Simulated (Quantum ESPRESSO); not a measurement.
# MoW (Cmmm) in Quantum ESPRESSO: further runs, part 2 of 2

Quantum ESPRESSO 7.5. The steps go on from the part before.

### Step 5. Single point, LDA, 15.51 Å³/atom

Input file pw.in:

```
&CONTROL
  calculation = 'scf'
  prefix = 'pwscf'
  outdir = './tmp'
  pseudo_dir = './pseudo'
  tprnfor = .true.
  tstress = .true.
  disk_io = 'nowf'
/
&SYSTEM
  ibrav = 0
  nat = 2
  ntyp = 2
  ecutwfc = 56
  ecutrho = 448
  nbnd = 21
  occupations = 'smearing'
  smearing = 'fd'
  degauss = 0.00367493
/
&ELECTRONS
  conv_thr = 4d-10
  electron_maxstep = 120
  mixing_beta = 0.5
/
ATOMIC_SPECIES
W    183.8400 w_lda_v1.2.uspp.F.UPF
Mo    95.9500 mo_lda_v1.uspp.F.UPF
CELL_PARAMETERS angstrom
   1.5686831679   -2.2193036402    0.0000000000
   1.5686831679    2.2193036402    0.0000000000
   0.0000000000    0.0000000000    4.4564817633
ATOMIC_POSITIONS crystal
W      0.5000000000    0.5000000000    0.5000000000
Mo     0.0000000000    0.0000000000    0.0000000000
K_POINTS automatic
10 10 6 0 0 0
```

The run is started by

```
OMP_NUM_THREADS=1 mpirun -n 2 pw.x -nk 2 -in pw.in > pw.out
```

The run converged. Its results:

- Free energy: -4064.4955 eV
- Pressure: -5.0 GPa
- Band gap on the k mesh: none (metal or under the smearing width)

### Step 6. Single point, LDA, 15.83 Å³/atom

Edit pw.in of step 5 so:

```diff
@@ -29,5 +29,5 @@
 CELL_PARAMETERS angstrom
-   1.5686831679   -2.2193036402    0.0000000000
-   1.5686831679    2.2193036402    0.0000000000
-   0.0000000000    0.0000000000    4.4564817633
+   1.5792827000   -2.2342993900    0.0000000000
+   1.5792827000    2.2342993900    0.0000000000
+   0.0000000000    0.0000000000    4.4865940400
 ATOMIC_POSITIONS crystal
```

Potentials or basis: GBRV 1.5 LDA.

The run is started by

```
OMP_NUM_THREADS=1 mpirun -n 2 pw.x -nk 2 -in pw.in > pw.out
```

It converged, with:

```yaml
Free_energy: -4064.4646 eV
Pressure: -10.7 GPa
Band_gap_on_the_k_mesh: none (metal or under the smearing width)
```

### Step 7. Single point, LDA, 16.15 Å³/atom

Edit pw.in of step 6 so:

```diff
@@ -29,5 +29,5 @@
 CELL_PARAMETERS angstrom
-   1.5792827000   -2.2342993900    0.0000000000
-   1.5792827000    2.2342993900    0.0000000000
-   0.0000000000    0.0000000000    4.4865940400
+   1.5897418306   -2.2490965059    0.0000000000
+   1.5897418306    2.2490965059    0.0000000000
+   0.0000000000    0.0000000000    4.5163074492
 ATOMIC_POSITIONS crystal
```

The run is started by

```
OMP_NUM_THREADS=1 mpirun -n 2 pw.x -nk 2 -in pw.in > pw.out
```

It converged, with:

```
Free energy            : -4064.4124 eV
Pressure               : -15.8 GPa
Band gap on the k mesh : none (metal or under the smearing width)
```

### Step 8. Single point, LDA, 16.46 Å³/atom

Edit pw.in of step 7 so:

```diff
@@ -29,5 +29,5 @@
 CELL_PARAMETERS angstrom
-   1.5897418306   -2.2490965059    0.0000000000
-   1.5897418306    2.2490965059    0.0000000000
-   0.0000000000    0.0000000000    4.5163074492
+   1.6000651188   -2.2637014379    0.0000000000
+   1.6000651188    2.2637014379    0.0000000000
+   0.0000000000    0.0000000000    4.5456349427
 ATOMIC_POSITIONS crystal
```

The run is started by

```
OMP_NUM_THREADS=1 mpirun -n 2 pw.x -nk 2 -in pw.in > pw.out
```

The run converged. Its results:

| Property | Result |
| --- | --- |
| Free energy | -4064.3411 eV |
| Pressure | -20.3 GPa |
| Band gap on the k mesh | none (metal or under the smearing width) |

### Step 9. Single point, LDA, 16.78 Å³/atom

Edit pw.in of step 8 so:

```diff
@@ -29,5 +29,5 @@
 CELL_PARAMETERS angstrom
-   1.6000651188   -2.2637014379    0.0000000000
-   1.6000651188    2.2637014379    0.0000000000
-   0.0000000000    0.0000000000    4.5456349427
+   1.6102568911   -2.2781203072    0.0000000000
+   1.6102568911    2.2781203072    0.0000000000
+   0.0000000000    0.0000000000    4.5745888122
 ATOMIC_POSITIONS crystal
```

Potentials or basis: GBRV 1.5 LDA.

The run is started by

```
OMP_NUM_THREADS=1 mpirun -n 2 pw.x -nk 2 -in pw.in > pw.out
```

It converged, with:

```
Free energy            : -4064.2528 eV
Pressure               : -24.4 GPa
Band gap on the k mesh : none (metal or under the smearing width)
```

### Step 10. Equation of state, LDA

This step only gathers the single runs of the series.

Results:

```yaml
Equilibrium_volume: 15.26 Å³/atom
Bulk_modulus_at_fixed_shape_and_positions: 313 GPa
Pressure_derivative_of_the_bulk_modulus: 4.2
```

Energy against volume, from the lowest point:
```csv
volume (Å³/atom),energy (meV/atom)
14.881,9.46
15.198,0.00
15.515,3.67
15.831,19.13
16.148,45.23
16.465,80.87
16.781,125.04
```

Caveat: the cell was scaled at fixed shape and fractional positions, which overstates the stiffness of a crystal with free parameters, most of all of layers and chains. The run has no spin-orbit coupling, so splittings on W are missing.

### Step 11. The reference run

An earlier run on the cell as given: functional PBEsol; potentials or basis GBRV 1.5 PBEsol; cutoff 762 eV; density cutoff 6095 eV; k mesh 10 × 10 × 6; occupations fermi-dirac, width 0.05 eV; no spin polarisation.

- Pressure: -5.8 GPa
- Band gap on the k mesh: none (metal or under the smearing width)

### Step 12. Summary

| task | level | potentials or basis | form of the LDA correlation | gap on the mesh (eV) | pressure (GPa) |
| --- | --- | --- | --- | --- | --- |
| band structure | PBEsol | GBRV 1.5 PBEsol | - | none | -5.8 |
| equation of state | LDA | GBRV 1.5 LDA | PZ81 | - | - |
| single point | PBEsol | GBRV 1.5 PBEsol | - | none | -5.8 |

Alike in all rows: no spin polarisation; cell as given; k mesh 10 × 10 × 6; cutoff (eV) 762; smearing fermi-dirac 0.05 eV.

Caveats: spin-orbit coupling is left out, which moves the levels of the heavy elements (some runs); the cell was scaled at fixed shape and fractional positions, which overstates the stiffness of a crystal with free parameters, most of all of layers and chains (some runs).

Total energies depend on the potentials used, so only differences within one code and one set of settings carry meaning.
